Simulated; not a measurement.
# HfS: under pressure, part 3 of 4

Aim: for HfS, follow cell and modes under pressure.

DFT LDA, scalar-relativistic, plane waves, PAW. The steps go on from the part before.

## 6. Relaxing at 15 GPa

At a set pressure the run lowers the enthalpy E + PV, so the energy alone may rise along the way.

Contents of input.yaml:

```yaml
crystal:
  lattice:
    - [3.3004321953, 0.0, 0.0]
    - [-1.6502160977, 2.8582581246, 0.0]
    - [0.0, 0.0, 3.3567259488]
  atoms:
    - { symbol: Hf, position: [0.0, 0.0, 0.0] }
    - { symbol: S, position: [0.6666666667, 0.3333333333, 0.5] }
basis:
  ecutwfc: 420
kpoints:
  mp_grid: { grid: [12, 12, 12] }
hamiltonian:
  xc: lda
scf:
  occupations: { method: fermi_dirac, width: 0.15 }
output:
  forces: true
  stress: true
  eigenvalues: true
relax:
  adjacent_minimum: "off"
  f_tol: 0.001
  max_steps: 60
  cell: { stress_tol: 0.02, p_target: 15.0 }
```

Run with:

```bash
$ dft run input.yaml --threads 1 --pin off --max-ram 3072MiB --backend cpu --events-out ev --progress --plain --runs-dir out
```

Output:

```text
Warning: RAYON_NUM_THREADS=1 ignored (pool sized by the plan → 1); use --threads N
Engine: dft, x86_64-unknown-linux-gnu
Pseudopotentials: kind: paw
Pseudopotential: Hf, paw, valence charge 26, recommended cutoff 420 eV (normal), Hf.paw
Pseudopotential: S, paw, valence charge 6, recommended cutoff 420 eV (normal), S.paw
Functional definition: SPW92
  exchange = slater_x
  correlation = pw_c
Crystal: 2 atoms, lattice volume = 31.666 Å³
Basis set: ecut = 420 eV, 635 PW (Γ)
Bands: 20, of which v1, the nominal top of the filled ones, is band 16 counted from 1 (15 counted from 0)
Symmetry: 12 space group operations
Space group: P-6m2 (ITA 187), of the structure as read, at distance tolerance 3.2e-5 Å
k-points: 133 of 1728 (time reversal used)
Non-local potential: Hf, projectors of the file, l = 0: 3, l = 1: 2, l = 2: 2, l = 3: 3
Non-local potential: S, projectors of the file, l = 0: 2, l = 1: 2, l = 2: 2
PAW form: soft (Blöchl's): semilocal exchange-correlation on the pseudo side does not see the compensation charge
PAW frozen core: Hf, regenerated for the run's functional, and the local potential with it (the file was generated under x = pbe(κ = 0.804, μ = 0.2195149727645171), c = pbe(β = 0.06672455060314922))
PAW frozen core: S, regenerated for the run's functional, and the local potential with it (the file was generated under x = pbe(κ = 0.804, μ = 0.2195149727645171), c = pbe(β = 0.06672455060314922))
PAW one-centre angular grid: Hf, 590 points (default); XC on 64 Gauss nodes
PAW one-centre angular grid: S, 110 points (default); XC on 64 Gauss nodes
Initial density: superposition of atomic densities (neutral atoms: chi_scale 0, normalization atom), corrected by the library's trained network
Initial wavefunctions: pseudopotential atomic-orbital guess
Functional: x = slater, c = lda
SCF iter   1: F=—  HF=-16349.810340 eV  |F-HF|=—  |Δ(HF+E_count)|=         —  Δρ=6.98e-3  dr2=1.23e-2  ethr=1.77e-3  ⟨swp⟩=5.0  Hψ=11532  notcnv=0
preconditioner: auto → none  [metal: Δε(μ)=0.103 eV  Ē_g=17.428 eV  σ=0.150 eV  W_gap=0.17  n_scr=8 (ndim 8)  ℏωp=36.1 eV  f_vac=0.000  D(μ)=0.23/eV (n_scr^D=0)  sad-step TF]
SCF iter   2: F=—  HF=-16349.807479 eV  |F-HF|=—  |Δ(HF+E_count)|=   2.86e-3  Δρ=4.28e-3  dr2=5.74e-3  ethr=3.85e-5  ⟨swp⟩=1.2  Hψ=3761  notcnv=0
SCF iter   3: F=—  HF=-16349.805477 eV  |F-HF|=—  |Δ(HF+E_count)|=   2.00e-3  Δρ=9.59e-4  dr2=4.00e-4  ethr=1.79e-5  ⟨swp⟩=2.0  Hψ=4266  notcnv=0
SCF iter   4: F=—  HF=-16349.805265 eV  |F-HF|=—  |Δ(HF+E_count)|=   2.12e-4  Δρ=2.49e-4  dr2=9.59e-6  ethr=1.25e-6  ⟨swp⟩=2.0  Hψ=4272  notcnv=0
SCF iter   5: F=—  HF=-16349.805259 eV  |F-HF|=—  |Δ(HF+E_count)|=   5.68e-6  Δρ=4.14e-5  dr2=4.97e-7  ethr=3.00e-8  ⟨swp⟩=2.0  Hψ=4489  notcnv=0
SCF iter   6: F=-16349.805259 eV  HF=-16349.805259 eV  |F-HF|=1.30e-7  |Δ(HF+E_count)|=   1.53e-7  Δρ=1.43e-5  dr2=9.26e-8  ethr=3.13e-10  ⟨swp⟩=6.2  Hψ=13663  notcnv=0
SCF 1 converged in 6 iterations: F = -16349.805259 eV  dr2 = 9.26e-8
relax step   1: F+E_penalty+E_count = -16349.80525871 eV  Δ(F+E_penalty+E_count) = +0.000e0 eV  max|allowed force component| = 3.238e-17 eV/Å  Δτ_max = 0.0000 Å  P = +5.000 GPa  Ω = 31.666 Å³  (6 SCF iters, dr2 threshold 1.00e-7 eV, accepted)
Crystal: 2 atoms, lattice volume = 28.860 Å³
Basis set: ecut = 420 eV, 563 PW (Γ)
Initial density: handed on by an earlier stage of this run
Initial wavefunctions: those handed on with the density
iter 1 solved again at ethr=6.87e-5 eV; its pass at ethr=3.10e-3 eV (dr2=2.20e-2 eV) is discarded
SCF iter   1: F=—  HF=-16349.544080 eV  |F-HF|=—  |Δ(HF+E_count)|=         —  Δρ=6.57e-3  dr2=2.18e-2  ethr=6.87e-5  ⟨swp⟩=1.9  Hψ=16054  notcnv=0
preconditioner: auto → none  [metal: Δε(μ)=0.200 eV  Ē_g=17.661 eV  σ=0.150 eV  W_gap=0.30  n_scr=8 (ndim 8)  ℏωp=37.9 eV  f_vac=0.000  D(μ)=0.20/eV (n_scr^D=0)]
SCF iter   2: F=—  HF=-16349.535832 eV  |F-HF|=—  |Δ(HF+E_count)|=   8.25e-3  Δρ=2.50e-3  dr2=1.54e-3  ethr=6.83e-5  ⟨swp⟩=2.0  Hψ=4232  notcnv=0
SCF iter   3: F=—  HF=-16349.535377 eV  |F-HF|=—  |Δ(HF+E_count)|=   4.55e-4  Δρ=9.24e-4  dr2=2.84e-4  ethr=4.80e-6  ⟨swp⟩=2.0  Hψ=4797  notcnv=0
SCF iter   4: F=—  HF=-16349.535320 eV  |F-HF|=—  |Δ(HF+E_count)|=   5.71e-5  Δρ=3.01e-4  dr2=1.07e-5  ethr=8.89e-7  ⟨swp⟩=2.0  Hψ=4190  notcnv=0
SCF iter   5: F=—  HF=-16349.535324 eV  |F-HF|=—  |Δ(HF+E_count)|=   3.69e-6  Δρ=1.53e-4  dr2=2.89e-6  ethr=3.33e-8  ⟨swp⟩=2.1  Hψ=4799  notcnv=0
SCF iter   6: F=-16349.535323 eV  HF=-16349.535324 eV  |F-HF|=8.84e-8  |Δ(HF+E_count)|=   3.68e-7  Δρ=2.85e-5  dr2=8.96e-8  ethr=6.25e-10  ⟨swp⟩=4.6  Hψ=14274  notcnv=0
SCF 2 converged in 6 iterations: F = -16349.535323 eV  dr2 = 8.96e-8
relax step   2: F+E_penalty+E_count = -16349.53532348 eV  Δ(F+E_penalty+E_count) = +2.699e-1 eV  max|allowed force component| = 2.776e-17 eV/Å  Δτ_max = 0.0000 Å  P = +25.816 GPa  Ω = 28.860 Å³  energy of the carried Pulay correction = +6.855e-4 eV  (6 SCF iters, dr2 threshold 2.00e-7 eV, rejected (line search))
Crystal: 2 atoms, lattice volume = 30.317 Å³
Basis set: ecut = 420 eV, 623 PW (Γ)
iter 1 solved again at ethr=2.78e-5 eV; its pass at ethr=3.10e-3 eV (dr2=8.91e-3 eV) is discarded
SCF iter   1: F=—  HF=-16349.730005 eV  |F-HF|=—  |Δ(HF+E_count)|=         —  Δρ=4.19e-3  dr2=8.93e-3  ethr=2.78e-5  ⟨swp⟩=1.2  Hψ=14898  notcnv=0
preconditioner: auto → none  [metal: Δε(μ)=0.033 eV  Ē_g=17.561 eV  σ=0.150 eV  W_gap=0.05  n_scr=8 (ndim 8)  ℏωp=36.9 eV  f_vac=0.000  D(μ)=0.23/eV (n_scr^D=0)]
SCF iter   2: F=—  HF=-16349.726466 eV  |F-HF|=—  |Δ(HF+E_count)|=   3.54e-3  Δρ=1.43e-3  dr2=4.93e-4  ethr=2.78e-5  ⟨swp⟩=2.0  Hψ=4247  notcnv=0
SCF iter   3: F=—  HF=-16349.726350 eV  |F-HF|=—  |Δ(HF+E_count)|=   1.16e-4  Δρ=5.43e-4  dr2=9.77e-5  ethr=1.54e-6  ⟨swp⟩=2.0  Hψ=4800  notcnv=0
SCF iter   4: F=—  HF=-16349.726332 eV  |F-HF|=—  |Δ(HF+E_count)|=   1.77e-5  Δρ=2.09e-4  dr2=5.23e-6  ethr=3.05e-7  ⟨swp⟩=2.0  Hψ=4226  notcnv=0
SCF iter   5: F=—  HF=-16349.726335 eV  |F-HF|=—  |Δ(HF+E_count)|=   2.18e-6  Δρ=9.91e-5  dr2=1.69e-6  ethr=1.63e-8  ⟨swp⟩=2.0  Hψ=4795  notcnv=0
SCF iter   6: F=—  HF=-16349.726331 eV  |F-HF|=—  |Δ(HF+E_count)|=   3.94e-6  Δρ=1.72e-5  dr2=3.58e-8  ethr=5.27e-9  ⟨swp⟩=2.0  Hψ=4795  notcnv=0
SCF iter   7: F=—  HF=-16349.726331 eV  |F-HF|=—  |Δ(HF+E_count)|=   2.21e-8  Δρ=3.11e-6  dr2=1.09e-9  ethr=1.12e-10  ⟨swp⟩=2.0  Hψ=4260  notcnv=0
SCF iter   8: F=—  HF=-16349.726331 eV  |F-HF|=—  |Δ(HF+E_count)|=  1.36e-10  Δρ=3.77e-7  dr2=2.23e-11  ethr=3.42e-12  ⟨swp⟩=2.6  Hψ=4719  notcnv=0
SCF iter   9: F=-16349.726331 eV  HF=-16349.726331 eV  |F-HF|=0.00e0  |Δ(HF+E_count)|=  9.09e-12  Δρ=4.41e-8  dr2=1.31e-13  ethr=1.00e-12  ⟨swp⟩=5.5  Hψ=12171  notcnv=0
SCF 3 converged in 9 iterations: F = -16349.726331 eV  dr2 = 1.31e-13
relax step   3: F+E_penalty+E_count = -16349.72633069 eV  Δ(F+E_penalty+E_count) = +7.893e-2 eV  max|allowed force component| = 7.401e-17 eV/Å  Δτ_max = 0.0000 Å  P = +14.117 GPa  Ω = 30.317 Å³  energy of the carried Pulay correction = +3.208e-4 eV  (9 SCF iters, accepted)
Crystal: 2 atoms, lattice volume = 30.198 Å³
iter 1 solved again at ethr=7.30e-8 eV; its pass at ethr=3.10e-3 eV (dr2=2.33e-5 eV) is discarded
SCF iter   1: F=—  HF=-16349.715571 eV  |F-HF|=—  |Δ(HF+E_count)|=         —  Δρ=2.33e-4  dr2=2.25e-5  ethr=7.30e-8  ⟨swp⟩=2.1  Hψ=14203  notcnv=0
preconditioner: auto → none  [metal: Δε(μ)=0.055 eV  Ē_g=17.559 eV  σ=0.150 eV  W_gap=0.09  n_scr=8 (ndim 8)  ℏωp=37.0 eV  f_vac=0.000  D(μ)=0.23/eV (n_scr^D=0)]
SCF iter   2: F=—  HF=-16349.715562 eV  |F-HF|=—  |Δ(HF+E_count)|=   8.30e-6  Δρ=9.19e-5  dr2=2.20e-6  ethr=7.03e-8  ⟨swp⟩=2.0  Hψ=4039  notcnv=0
SCF iter   3: F=—  HF=-16349.715562 eV  |F-HF|=—  |Δ(HF+E_count)|=   6.60e-7  Δρ=3.68e-5  dr2=6.44e-7  ethr=6.87e-9  ⟨swp⟩=2.0  Hψ=4795  notcnv=0
SCF iter   4: F=-16349.715561 eV  HF=-16349.715561 eV  |F-HF|=9.37e-10  |Δ(HF+E_count)|=   1.91e-7  Δρ=9.77e-6  dr2=1.07e-8  ethr=6.25e-10  ⟨swp⟩=5.8  Hψ=12582  notcnv=0
SCF 4 converged in 4 iterations: F = -16349.715561 eV  dr2 = 1.07e-8
relax step   4: F+E_penalty+E_count = -16349.71556145 eV  Δ(F+E_penalty+E_count) = +1.077e-2 eV  max|allowed force component| = 2.544e-17 eV/Å  Δτ_max = 0.0000 Å  P = +15.049 GPa  Ω = 30.198 Å³  energy of the carried Pulay correction = +3.496e-4 eV  (4 SCF iters, dr2 threshold 2.00e-7 eV, accepted)
Crystal: 2 atoms, lattice volume = 30.206 Å³
iter 1 solved again at ethr=2.80e-9 eV; its pass at ethr=3.10e-3 eV (dr2=8.96e-7 eV) is discarded
SCF iter   1: F=—  HF=-16349.716269 eV  |F-HF|=—  |Δ(HF+E_count)|=         —  Δρ=4.40e-5  dr2=8.63e-7  ethr=2.80e-9  ⟨swp⟩=2.3  Hψ=14083  notcnv=0
preconditioner: auto → none  [metal: Δε(μ)=0.057 eV  Ē_g=17.559 eV  σ=0.150 eV  W_gap=0.09  n_scr=8 (ndim 8)  ℏωp=37.0 eV  f_vac=0.000  D(μ)=0.23/eV (n_scr^D=0)]
SCF iter   2: F=—  HF=-16349.716268 eV  |F-HF|=—  |Δ(HF+E_count)|=   3.52e-7  Δρ=1.53e-5  dr2=4.92e-8  ethr=2.70e-9  ⟨swp⟩=2.0  Hψ=4274  notcnv=0
SCF iter   3: F=-16349.716268 eV  HF=-16349.716268 eV  |F-HF|=8.96e-9  |Δ(HF+E_count)|=   1.06e-8  Δρ=5.51e-6  dr2=7.87e-9  ethr=4.39e-11  ⟨swp⟩=5.0  Hψ=10882  notcnv=0
SCF 5 converged in 3 iterations: F = -16349.716268 eV  dr2 = 7.87e-9
relax step   5: F+E_penalty+E_count = -16349.71626834 eV  Δ(F+E_penalty+E_count) = -7.069e-4 eV  max|allowed force component| = 6.476e-17 eV/Å  Δτ_max = 0.0000 Å  P = +15.000 GPa  Ω = 30.206 Å³  energy of the carried Pulay correction = +3.477e-4 eV  (3 SCF iters, dr2 threshold 1.41e-8 eV, accepted)
Initial wavefunctions: pseudopotential atomic-orbital guess (no wavefunctions were taken with the density)
iter 1 solved again at ethr=1.62e-8 eV; its pass at ethr=3.10e-3 eV (dr2=5.17e-6 eV) is discarded
SCF iter   1: F=—  HF=-16349.715923 eV  |F-HF|=—  |Δ(HF+E_count)|=         —  Δρ=5.82e-5  dr2=1.20e-7  ethr=1.62e-8  ⟨swp⟩=3.8  Hψ=20432  notcnv=0
preconditioner: auto → none  [metal: Δε(μ)=0.058 eV  Ē_g=17.559 eV  σ=0.150 eV  W_gap=0.10  n_scr=8 (ndim 8)  ℏωp=37.0 eV  f_vac=0.000  D(μ)=0.23/eV (n_scr^D=0)]
SCF iter   2: F=—  HF=-16349.715923 eV  |F-HF|=—  |Δ(HF+E_count)|=   2.80e-9  Δρ=3.32e-5  dr2=1.06e-7  ethr=3.76e-10  ⟨swp⟩=3.1  Hψ=5542  notcnv=0
SCF iter   3: F=—  HF=-16349.715923 eV  |F-HF|=—  |Δ(HF+E_count)|=   2.62e-8  Δρ=1.76e-5  dr2=1.37e-8  ethr=3.33e-10  ⟨swp⟩=2.0  Hψ=4803  notcnv=0
SCF iter   4: F=—  HF=-16349.715923 eV  |F-HF|=—  |Δ(HF+E_count)|=   6.12e-9  Δρ=6.88e-6  dr2=3.11e-9  ethr=4.27e-11  ⟨swp⟩=2.0  Hψ=4263  notcnv=0
SCF iter   5: F=—  HF=-16349.715923 eV  |F-HF|=—  |Δ(HF+E_count)|=  9.64e-10  Δρ=1.83e-6  dr2=1.17e-10  ethr=9.72e-12  ⟨swp⟩=2.0  Hψ=3915  notcnv=0
SCF iter   6: F=-16349.715923 eV  HF=-16349.715923 eV  |F-HF|=5.46e-12  |Δ(HF+E_count)|=  1.51e-10  Δρ=1.71e-7  dr2=1.40e-12  ethr=1.00e-12  ⟨swp⟩=4.9  Hψ=13463  notcnv=0
SCF 6 converged in 6 iterations: F = -16349.715923 eV  dr2 = 1.40e-12
relax step   6: F+E_penalty+E_count = -16349.71592282 eV  Δ(F+E_penalty+E_count) = +3.455e-4 eV  max|allowed force component| = 4.163e-17 eV/Å  Δτ_max = 0.0000 Å  P = +15.000 GPa  Ω = 30.206 Å³  stress off target by 1.55e-3 GPa  SCF on the basis re-selected at this cell (its energy is not comparable with the rows above)  (6 SCF iters)
basis re-selected at this cell: Δ(F+E_penalty+E_count) = +3.455e-4 eV, ΔP = -0.000 GPa vs the last step (what re-selecting the basis moved, of the pressure what is left beyond the Pulay correction that the steps carried, after the strain that the cell walked since its last selection, with what the two solves' SCF thresholds leave and, on support functions, any second-order correction that the steps lacked; it is no measure of the basis error at this ecutwfc). This SCF's stress stands 1.55e-3 GPa from its target on what of the cell is left free (relax.cell.stress_tol is 2.00e-2 GPa) and its largest allowed force component is 4.16e-17 eV/Å (relax.f_tol is 1.00e-3 eV/Å): within both
SCF converged after 6 iterations
Free energy (F): -16349.715923 eV
Harris-Foulkes:  -16349.715923 eV  (|F-HF|=5.46e-12)
Internal energy: -16349.696440 eV  (E = F + TS)
E sigma→0 (E₀):  -16349.706181 eV
Entropy (-TS):   -0.019483 eV (-9.742 meV/atom)
Fermi energy:    20.721119 eV
--- Per-component energies (eV) ---
  E_band       = 117.032501
  E_kinetic    = 544.052891
  E_local      = -5371.564121  (includes V_loc(G=0)·N_el)
  E_nonlocal   = -1203.077773
  E_hartree    = 2550.797512
  E_xc         = -399.135549
  E_vxc        = -361.379865  (∫ρ·V_xc dr)
  E_paw        = -7255.665124  (= ΣΔE_a)
  E_vpaw       = 1407.406403  (= ΣTr[D̂ρ^β])
  E_aug_tail   = 0.000000  (compensation charges beyond the density's cutoff)
  E_ewald      = -5217.714717
  E_core_change = 2.610440  (= ΣΔE_core)
  E_smearing   = -0.019483  (= −TS)
  E_closure    = 0.000000  (closes the sum)
  Σ components = -16349.715923   (vs F -16349.715923, Δ=0.00e0)
--- Forces (eV/Å), atoms counted from 1 ---
  atom   1  Hf    -0.00000000    -0.00000000     0.00000000
  atom   2  S     -0.00000000    -0.00000000     0.00000000
  max |Σ_I F_I| component: 2.68e-16 eV/Å
--- Stress (GPa, compression-positive) ---
       15.000162      -0.000000       0.000000
       -0.000000      15.000162      -0.000000
        0.000000      -0.000000      14.998447
  P = ⅓ Tr σ = 14.9996 GPa (149.996 kbar)
--- Band table (eV; the first three rows and the last of 133) ---
  k-point 0: bands = ["-41.3499", "-10.1979", "-9.8524", "-9.8524", "3.9200", "8.6434", "8.6513", "8.6513", "8.6526", "8.6526", "8.6818", "8.7532", "16.7587", "16.7587", "17.1124", "17.2079", "23.3743", "23.6687", "23.6687", "24.2309"]
  k-point 1: bands = ["-41.3490", "-10.2290", "-9.8500", "-9.8500", "4.0293", "8.6407", "8.6485", "8.6485", "8.6557", "8.6557", "8.6818", "8.7533", "16.0186", "16.8008", "16.8008", "18.2180", "22.8081", "22.8081", "23.5660", "25.0146"]
  k-point 2: bands = ["-41.3465", "-10.3128", "-9.8435", "-9.8435", "4.3409", "8.6338", "8.6436", "8.6436", "8.6617", "8.6617", "8.6815", "8.7533", "14.8118", "16.9150", "16.9150", "19.2640", "21.8740", "21.8740", "24.0493", "25.3724"]
  k-point 132: bands = ["-41.2992", "-10.4344", "-10.2504", "-10.1876", "6.0732", "8.6576", "8.6595", "8.6663", "8.6669", "8.6873", "8.7311", "8.7711", "12.8708", "14.0830", "15.7290", "20.5377", "23.8330", "25.5600", "25.5770", "27.4217"]
--- Relaxed structure (5 steps of the walk, 4 accepted, 1 SCFs on fresh bases) ---
  F+E_penalty+E_count = -16349.71592282 eV   max|allowed force component| = 4.163e-17 eV/Å   (the final SCF, on the basis selected at the relaxed cell)
  cell:  # Å, volume = 30.2060 Å³
    - [3.239764606071532, 2.833691234800033e-11, 1.7354046811168857e-18]
    - [-1.6198823030603067, 2.8057184511254634, -8.677023405715881e-19]
    - [1.7650045751787793e-18, -6.871308263719227e-35, 3.3230418261460453]
  atoms:
    - { symbol: Hf, position: [-3.7007434155248937e-17, 8.984166161550562e-34, 4.781270931266962e-36] }
    - { symbol: S, position: [0.6666666666666667, 0.3333333333333333, 0.5] }
```

Run time: 1.8 min. Hardware: 1 thread of AMD EPYC (Zen 3), shared host; peak memory 0.42 GiB.

Relaxation path:

```csv
step,E - E(step 1) (eV/cell),largest force component (eV/Å),pressure (GPa),volume (Å³)
1,0.0000,0.0000,5.00,31.67
2,0.2699,0.0000,25.82,28.86
3,0.0789,0.0000,14.12,30.32
4,0.0897,0.0000,15.05,30.20
5,0.0890,0.0000,15.00,30.21
6,0.0893,0.0000,15.00,30.21
```

Step 1 is the start. Step 6 repeats the geometry before it on a plane-wave basis chosen anew for that cell, so its energy need not be comparable with the rows above. Step 2 was tried and not accepted.

«Before» is this run's own start.

|  | before | after | change |
| --- | --- | --- | --- |
| a (Å) | 3.300 | 3.240 | -1.8 % |
| b (Å) | 3.300 | 3.240 | -1.8 % |
| c (Å) | 3.357 | 3.323 | -1.0 % |
| volume (Å³/atom) | 15.83 | 15.10 | -4.6 % |
| shortest distance (Å) | 2.539 | 2.502 | -1.5 % |
| space group (0.01 Å) | P-6m2 | P-6m2 | same |

Forces and stress were held to the start's 12 operations: a distortion of lower symmetry was not tested.

## 7. Phonons at Γ at 15 GPa

Contents of input.yaml:

```yaml
crystal:
  lattice:
    - [3.2397646061, 0.0, 0.0]
    - [-1.6198823031, 2.8057184511, 0.0]
    - [0.0, 0.0, 3.3230418261]
  atoms:
    - { symbol: Hf, position: [0.0, 0.0, 0.0] }
    - { symbol: S, position: [0.6666666667, 0.3333333333, 0.5] }
basis:
  ecutwfc: 420
kpoints:
  mp_grid: { grid: [12, 12, 12] }
hamiltonian:
  xc: lda
scf:
  occupations: { method: fermi_dirac, width: 0.15 }
output:
  eigenvalues: true
phonons:
  method: dfpt
  eigenvectors: true
```

Run with:

```bash
$ dft run input.yaml --threads 1 --pin off --max-ram 3072MiB --backend cpu --events-out ev --progress --plain --runs-dir out
```

Output, cut to the lines that bear on the results:

```text
Warning: RAYON_NUM_THREADS=1 ignored (pool sized by the plan → 1); use --threads N
zone centre: on kpoints.mp_grid the ground state, and the responses unless they are solved on pairs of k-points, stand on 301 of the mesh's 1728 k-points, reduced under 4 symmetry operations, with k and −k counted as one. Each operation leaves every solved displacement unchanged or reverses it
[...]
Pseudopotentials: kind: paw
[...]
--- Phonons (Γ-DFPT): 4 representative perturbations + reference, on 301 of 1728 k-points (Σ response iterations 12) ---
  k mesh reduced under 4 symmetry operations, with k and −k counted as one. Each operation leaves every solved displacement unchanged or reverses it
  ASR residual: 2.210e-4 → 0.000e0 eV/Å²; symmetrization residual: 1.415e-6 eV/Å²
  ASR residual per site (eV/Å²): 2.21e-4 2.80e-5
  Γ frequencies (cm⁻¹): 0.00 0.00 0.00 363.51 363.51 370.93
  non-analytic LO–TO correction: not included (Born effective charges unavailable; polar crystals: no LO–TO splitting at Γ)
```

Run time: 3.2 min. Hardware: 1 thread of AMD EPYC (Zen 3), shared host; peak memory 0.87 GiB.

The optical modes at Γ, the three translations left out (i: imaginary):

```
cm⁻¹  modes
 364      2
 371      1
```

(Part 3 of 4 ends here.)
